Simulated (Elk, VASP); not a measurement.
GaP: from C11, C12, C44 to the moduli of a polycrystal

The cell as given, ahead of any relaxation:

The structure is cubic, space group F-43m (No. 216). The conventional cell has a = 5.451 Å, b = 5.451 Å, c = 5.451 Å, α = 90.00°, β = 90.00°, γ = 90.00°. Ga (site symmetry -43m) is surrounded by 4 P at 2.36 Å. P (site symmetry -43m) has 4 Ga at 2.36 Å as nearest neighbours.

Constants in GPa on the cubic axes, for the cell relaxed at the run's level, with the atoms relaxed in the strained cells where symmetry lets them move; no spin polarisation, no spin-orbit coupling. Meshes are those of the run's cell of 2 atoms. Occupations: fermi-dirac 0.05 eV (run 1); fermi-dirac 0.05 eV (run 2). Space group F-43m.

```csv
run,level,program and potentials,k mesh,cell,C11,C12,C44
1,LDA,"VASP, LDA PAW files Ga_d, P, 600 eV",6 × 6 × 6,"relaxed, 19.62 Å³ an atom",142.1,63.8,71.0
2,PBE,"VASP, PBE PAW files Ga_d, P, 600 eV",6 × 6 × 6,"relaxed, 20.86 Å³ an atom",125.2,52.0,64.6
```

Problem. For run 1, work out the bulk, shear and Young's moduli of a random polycrystal, Poisson's ratio and the anisotropy, and test the cell's stability.

Solution. From the values as printed: B = (C11 + 2 C12)/3 = 89.9 GPa. Voigt: G_V = (C11 - C12 + 3 C44)/5 = 58.3; Reuss: G_R = 5 C44 (C11 - C12)/[4 C44 + 3 (C11 - C12)] = 53.6; Hill's mean, from the unrounded bounds, G = 55.9 GPa. Young's modulus E = 9BG/(3B + G) = 138.9 GPa, Poisson's ratio ν = (3B - 2G)/[2(3B + G)] = 0.242. Zener's ratio 2 C44/(C11 - C12) = 1.81, so the crystal is stiffest along ⟨111⟩ and softest along ⟨100⟩. C11 > |C12|, C11 + 2 C12 > 0 and C44 > 0 hold, so the cell is stable against small uniform strains, which says nothing of soft phonons. An equation of state at this level (Elk, all-electron APW+lo, large basis; mesh 8 × 8 × 8) gives B0 = 90.0 GPa at its minimum of 19.60 Å³ an atom, against 19.62 here. Measured bulk modulus: 87.5 GPa (arxiv:1709.06667); the runs are for a static lattice. Over the runs shown B spans 76.4 to 89.9 GPa and C44 64.6 to 71.0.

Both functionals describe GaP as a stiff, elastically anisotropic covalent crystal. Its resistance to shear comes from directional sp³ bonds, which oppose changes of angle as well as of length. Strain along ⟨111⟩ stretches some bonds directly, whereas along ⟨100⟩ much of it can be taken up by bending, which costs less energy; hence the stiff and soft axes.

All three constants fall from LDA to PBE as the volume grows from 19.62 to 20.86 Å³ an atom. This suggests that much of the softening comes from longer, weaker bonds, in line with the usual overbinding of LDA and underbinding of PBE. C12 loses the largest fraction and C44 the smallest, so compression is affected more than shear. LDA lies close to the measured bulk modulus and PBE well below it; since lattice vibrations normally soften a crystal, including them would probably widen the PBE discrepancy. Agreement in the bulk modulus doesn't, however, validate the individual shear constants.

Wall times: LDA equation of state in Elk, 8.7 min on 4 threads of Arm Neoverse V2. The times give a sense of scale, and aren't a controlled comparison. The hosts were shared with other jobs, which can slow a run.
